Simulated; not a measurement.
Method: DFT PBE, scalar-relativistic, plane waves, PAW. Cutoff 420 eV, Γ-centred meshes of about 0.25 Å⁻¹ or finer for metals and 0.3 Å⁻¹ for insulators (2π included), Gaussian smearing. Collinear spin where magnetic atoms keep a moment.

Relaxed structures of YbPO4, with energies over the first row. Coordination counts O atoms around P and Yb (those within 1.25 times the shortest such distance or 1.15 times the sum of covalent radii).

```tsv
#	form	sites	V (Å³/atom)	coordination	ΔE (meV/atom)	moments
1	zircon type, I4_1/amd	Yb 4b; P 4a; O 16h	12.1	Yb 8, P 4	0	ferromagnetic moments up to 0.8 μB
2	Cmcm	Yb 4c; P 4c; O 8f, 8g	12.3	Yb 8, P 4	25	ferromagnetic moments up to 0.8 μB
3	I-42m	Yb 2a; P 2b; O 8i	12.2	Yb 8, P 4	80	ferromagnetic moments up to 0.8 μB
```

A further structure, relaxed alike (ferromagnetic moments up to 0.8 μB):

```xyz
12
Lattice="2.7072 -4.1412 0.0000 2.7072 4.1412 0.0000 0.0000 0.0000 7.3240" Properties=species:S:1:pos:R:3 pbc="T T T"
Yb    0.0000    0.0000    0.0000
Yb    0.0000    0.0000    3.6620
P     2.7072   -1.1733    1.8310
P     2.7072    1.1733    5.4930
O     1.4194   -0.2677    1.8310
O     1.4194    0.2677    5.4930
O     2.7072   -2.0051    0.5424
O     2.7072   -2.0051    3.1196
O     2.7072    2.0051    4.2044
O     2.7072    2.0051    6.7817
O     3.9949   -0.2677    1.8310
O     3.9949    0.2677    5.4930
```

Problem. Place it among the others.

Solution. It falls between rows 2 and 3, 50 meV/atom above row 1, with space group Cmcm (No. 63) and 13.7 Å³/atom. Counting O atoms around P and Yb, this cell has Yb 6, P 4 and row 1 has Yb 8, P 4. Around Yb lie 6 O at 2.20–2.33 Å; P is surrounded by 4 O at 1.53–1.57 Å; O on its first site is surrounded by 1 P at 1.57 Å and 2 Yb at 2.33 Å; O on its second site is surrounded by 1 P at 1.53 Å and 1 Yb at 2.20 Å.

For metals, differences of a few meV/atom aren't resolved. In such compounds of Yb a zero gap at this level may well be an artefact, since no Hubbard U is applied. Another magnetic order may lie lower. Cells relaxed within their symmetry can be saddle points. Row 1 has the structure into which a cell as deposited in COD relaxes.

Timing: 5 of the runs behind this (PBE cell relaxation; inputs of 6 to 12 atoms) took 2.7 to 12 min of wall time each (median 6 min), on one thread of Intel Xeon 6975P-C (Granite Rapids). Launch command: `dft run input.yaml --threads 1 --pin off --max-ram 2560MiB --backend cpu --events-out ev --progress --plain --runs-dir out`. The hosts were shared with other jobs. The program was a development build.
